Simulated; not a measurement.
A point defect in MoS2

The calculation used DFT PBE, scalar-relativistic, plane waves, PAW. (420 eV cutoff, 2×2×2 k-mesh, shifted by half a step, Gaussian smearing of 0.01 eV, collinear spin)

Host crystal, relaxed:

```yaml
crystal:
  lattice:
    - [1.59259, 0.91948, 7.43833]
    - [-1.59259, 0.91948, 7.43833]
    - [0.00000, -1.83896, 7.43833]
  atoms:
    - { symbol: Mo, position: [0.99978, 0.99978, 0.99978] }
    - { symbol: S, position: [0.40313, 0.40313, 0.40313] }
    - { symbol: S, position: [0.26309, 0.26309, 0.26309] }
```

Supercell of 39 atoms, rows in host cell vectors: 2 -1 -2; -1 -2 2; -2 2 -1. Atoms relax at the host's cell from a start displaced at random by 0.05 Å near the defect, so other minima may exist. The cell is small, so energies carry finite-size errors of tenths of an eV. The host's Kohn–Sham gap is 1.45 eV. Atoms are taken from and returned to the elements' standard states. Charged cells are corrected for image charges with the computed static dielectric tensor (mean 9.7) and aligned with the host's potential at far atoms (alignment terms reach 0.36 eV; the program doubts the alignment in some charges, where it is up to 0.36 eV). No band-filling term is added, and the Fermi level counts from the host's valence band top.

The defect is a foreign atom on a S site at (0.403, 0.403, 0.403) of the host cell.

| charge | E_f at the valence band top (eV) | over the neutral state (eV) | moment (μB) | largest move (Å) | atoms near the site |
| --- | --- | --- | --- | --- | --- |
| +1 | 4.71 | -0.41 | 1.00 | 0.67 | 2 S at 2.53 Å, 2 Mo at 2.56 Å, 1 Mo at 2.99 Å |
| 0 | 5.12 | 0.00 | 2.00 | 0.43 | 1 Mo at 2.55 Å, 2 Mo at 2.75 Å, 1 S at 2.82 Å, 1 S at 2.83 Å |
| -1 | 6.12 | 1.00 | 3.00 | 0.39 | 1 Mo at 2.73 Å, 2 Mo at 2.74 Å |

Among the charges computed the stable one is +1 at the valence band top, changing to 0 at 0.41 eV, changing to -1 at 1.00 eV. Other sites of the defect weren't tried.

(1) Which element is it? Judge by the nearest distance in charge 0 and covalent radii.
A. Sc
B. Ba
C. K
D. Mo
E. Hf

Results:

(1) D. The nearest neighbour is Mo at 2.55 Å, and the summed covalent radii with Mo are 3.69 Å for Ba, 3.29 Å for Hf, 3.57 Å for K, 3.08 Å for Mo, 3.24 Å for Sc, so Mo fits best. Bonds can miss such sums by a tenth of an ångström or more.

Run times: 6 of the runs behind this took 3.3 s to 18 min of wall time each (median 3.6 min), on 1 to 10 threads of various AMD EPYC, Arm Neoverse and Intel Xeon processors (where recorded). Among them: PBE single point, 65 s on 4 threads; PBE relaxation (3 runs), 6.1 to 18 min each on 4 threads. Launch command of the longest: `dft run input.yaml --threads 4 --pin off --max-ram 10240MiB --backend cpu --events-out ev --progress --plain --runs-dir out`. The times give a sense of scale, and aren't a controlled comparison. Some machines were shared, so the times are rough. The program was a development build.
